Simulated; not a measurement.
Runs of the program on InTe. Symmetry: Fm-3m, No. 225, cubic system. Conventional cell: a = 6.160 Å, b = 6.160 Å, c = 6.160 Å, α = 90.00°, β = 90.00°, γ = 90.00°. Around Te (site symmetry m-3m) lie 6 In at 3.08 Å. In (site symmetry m-3m) is surrounded by 6 Te at 3.08 Å.

```csv
task,level,cell,k mesh,cutoff (eV),smearing,basis error allowed,mesh quality,gap on the mesh (eV),pressure (GPa),relaxed volume (Å³/atom)
single point,PBE,as given,8 × 8 × 8,199,gaussian 0.02 eV,0.001 eV/atom,not flagged,none,3.0,-
single point,PBE,as given,4 × 4 × 4,167,fermi-dirac 0.04 eV,0.004 eV/atom,coarse,none,2.5,-
single point,RPBE,as given,8 × 8 × 8,198,gaussian 0.1 eV,0.001 eV/atom,not flagged,none,4.7,-
band structure,BLYP,as given,8 × 8 × 8,199,fermi-dirac 0.05 eV,0.001 eV/atom,not flagged,-,(a),-
relaxation of cell and atoms,PBE+D4,relaxed,8 × 8 × 8,-,fermi-dirac 0.05 eV,0.001 eV/atom,not flagged,-,0.0,29.68
relaxation of cell and atoms,RPBE,relaxed,8 × 8 × 8,-,fermi-dirac 0.05 eV,0.001 eV/atom,not flagged,-,0.0,(b)
```

Alike in all rows: potentials or basis all-electron LAPW, scalar-relativistic; no spin polarisation.

Question: Estimate the missing entries.

Answer: (a) 7.0; (b) 32.44.

Caveats: some runs use coarse meshes; the k mesh is thin for a metal, which can move the energy by tens of meV per atom (some runs); spin-orbit coupling is left out, which moves the levels of the heavy elements (some runs); the volume moved by +11 % from the deposited cell, more than functionals usually miss (some runs).

A k mesh can miss the band edges, and the runs leave out spin-orbit coupling on In, Te.

A gap of «none» marks a metal or a gap under the smearing width.

Wall-clock times with 2 atoms in the input: PBE single point (2 runs), 2.4 to 8.6 s each; RPBE single point, 8.9 s; BLYP band structure, 13 s; PBE+D4 cell relaxation, 23 s; RPBE cell relaxation, 30 s. They ran on one thread of Arm Neoverse V1. Launch command: `dft run input.yaml --threads 1 --pin off --max-ram 3072MiB --backend cpu --events-out ev --progress --plain --runs-dir out`. This isn't a like-for-like benchmark. The hosts were shared with other jobs. The program was a development build.
